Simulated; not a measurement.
Clean, relaxed (100) surface of Sn, space group I4/mmm (No. 139) (top face towards +c; atoms held fixed, by place in the list: 1, 2):

```
Sn
1.0
     3.23465    0.00000    0.00000
     0.00000    5.06776    0.00000
     0.00000    0.00000   23.46931
Sn
5
Direct
  0.50000 0.50000 0.36218
  0.00000 0.00000 0.43109
  0.50000 0.50000 0.49342
  0.00000 0.00000 0.56898
  0.50000 0.50000 0.62323
```

Method: DFT PBEsol, scalar-relativistic, plane waves, PAW. Settings: cutoff 420 eV, Γ-centred mesh 9×6×1 on the computed 5-atom cell, Gaussian smearing of 0.10 eV; no spin polarisation. The cell repeats along c with a dipole correction in the vacuum.

The adsorption energy is E(slab + adsorbate) − E(slab) − E(free adsorbate, spin-polarised where open-shell). With the adsorbate the cell is lengthened along c to keep the vacuum.

(1) O (atom) is put at the bridge (Sn-Sn) at (0.00, 0.50) site, one adsorbate per 16.4 Å². What structure does it relax to?

Each end is the local minimum or symmetric point that its start leads to. The slab is only 6.5 Å thick, so the energies aren't converged with thickness.

For at least one of the starts the bottom face's work function also shifts by over 0.1 eV: the slab is too thin to screen the adsorbate, so the work functions aren't converged with thickness.

The adsorbed runs have no spin polarisation, so weakly bound open-shell ends lie too high.

Results:

(1) E_ads = -5.03 eV. Contacts: O–Sn 2.01 Å.

```
Sn O
1.0
     3.23465    0.00000    0.00000
     0.00000    5.06776    0.00000
     0.00000    0.00000   25.46931
Sn O
5 1
Direct
  0.50000 0.50000 0.33374
  0.00000 0.00000 0.39724
  0.50000 0.50000 0.46081
  0.00000 0.00000 0.51445
  0.50000 0.50000 0.59609
  0.00000 0.50000 0.64284
```

The reference crystal is a form of Sn, which isn't its usual structure.

Cost: 4 runs of about 18 core-minutes in all, on Arm Neoverse V2 (shared hosts).